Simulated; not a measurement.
A vibration from a frozen displacement in HgF2

The calculation used DFT r2SCAN, scalar-relativistic, plane waves, PAW. The runs took a 500 eV cutoff, a Γ-centred 8×8×8 mesh and Gaussian smearing (0.05 eV). Spin–orbit coupling is left out, which matters for the heavy elements here. No spin polarisation. Energies are free energies at this smearing, counted from the undisturbed cell; pressure is positive in compression.

The undisturbed cell (as given, not relaxed at this level; it stands at 0.4 GPa, and it needn't be the usual structure):

```yaml
crystal:
  lattice:
    - [0.00000, 2.77000, 2.77000]
    - [2.77000, 0.00000, 2.77000]
    - [2.77000, 2.77000, 0.00000]
  atoms:
    - { symbol: Hg, position: [0.00000, 0.00000, 0.00000] }
    - { symbol: F, position: [0.25000, 0.25000, 0.25000] }
    - { symbol: F, position: [0.75000, 0.75000, 0.75000] }
```

Every Hg atom is moved by x along the Cartesian unit vector (0.577, -0.577, -0.577); the cell and all other atoms stay fixed. The cell's volume is 42.51 Å³; the moved atoms weigh 200.592 u together and the others 37.997 u. Some rows repeat others by symmetry and weren't run.

| x (Å) | ΔE (meV/cell) | total force on the moved atoms along the move (eV/Å) | pressure (GPa) |
| --- | --- | --- | --- |
| -0.5000 | 953.40 | 5.6934 | 16.2101 |
| -0.4375 | 648.69 | 4.1337 | 11.8376 |
| -0.3750 | 428.39 | 2.9727 | 8.3936 |
| -0.3125 | 270.91 | 2.1091 | 5.7192 |
| -0.2500 | 160.21 | 1.4643 | 3.6891 |
| -0.1875 | 84.61 | 0.9765 | 2.2059 |
| -0.1250 | 35.91 | 0.5960 | 1.1968 |
| -0.0625 | 8.73 | 0.2820 | 0.6110 |
| 0.0000 | 0.00 | 0.0000 | 0.4191 |
| 0.0625 | 8.73 | -0.2820 | 0.6110 |
| 0.1250 | 35.91 | -0.5960 | 1.1968 |
| 0.1875 | 84.61 | -0.9765 | 2.2059 |
| 0.2500 | 160.21 | -1.4643 | 3.6891 |
| 0.3125 | 270.91 | -2.1091 | 5.7192 |
| 0.3750 | 428.39 | -2.9727 | 8.3936 |
| 0.4375 | 648.69 | -4.1337 | 11.8376 |
| 0.5000 | 953.40 | -5.6934 | 16.2101 |

Q: What frequency belongs to this motion?

A: The force constant is k = −dF/dx = 4.512 eV/Å², from the parabola through x = -0.0625, 0 and 0.0625. In every cell the moved atoms swing against the rest, so the mass is μ = m₁m₂/(m₁ + m₂) = 31.946 u, and ν̃ = 521.5 cm⁻¹ × √(|k|/μ) = 196 cm⁻¹. To first order in x, and within 1 %, the force on every atom lies along the move and, within each of the two groups, in proportion to the atom's mass, so this is itself a mode at the zone centre of this cell, taken without macroscopic field (the transverse frequency in a polar insulator).

Q: How far does the harmonic law reach?

A: At x = -0.500 Å, kx²/2 = 563.96 meV against the computed 953.40 meV (+69.1 %): the well stiffens in this direction at large amplitude.

Q: The pressure changes with x². What does that say about the frequency under compression?

A: With E = k(V)x²/2, k ∝ V^(−2γ) and x scaling with the cell as V^(1/3), P − P0 = −∂E/∂V = (2γ − 2/3) ΔE/V. At x = 0.1250 Å, V(P − P0) = 42.51 × 0.77768 / 160.2 eV = 206.33 meV and ΔE = 35.91 meV, so γ = 1/3 + V(P − P0)/(2ΔE) = 3.21. This is the Grüneisen parameter of the motion under uniform scaling of the cell: shrinking the cell evenly by 1 % in volume raises the frequency by about 3.21 %.

Cost: 9 of the runs behind this (r2SCAN single point; inputs of 3 atoms) needed 5.5 to 18 s of wall time each (median 15 s), on one thread of Arm Neoverse V1. Launch command: `dft run input.yaml --threads 1 --pin off --max-ram 2560MiB --backend cpu --events-out ev --progress --plain --runs-dir out`. The hosts were shared with other jobs. The program was a development build.
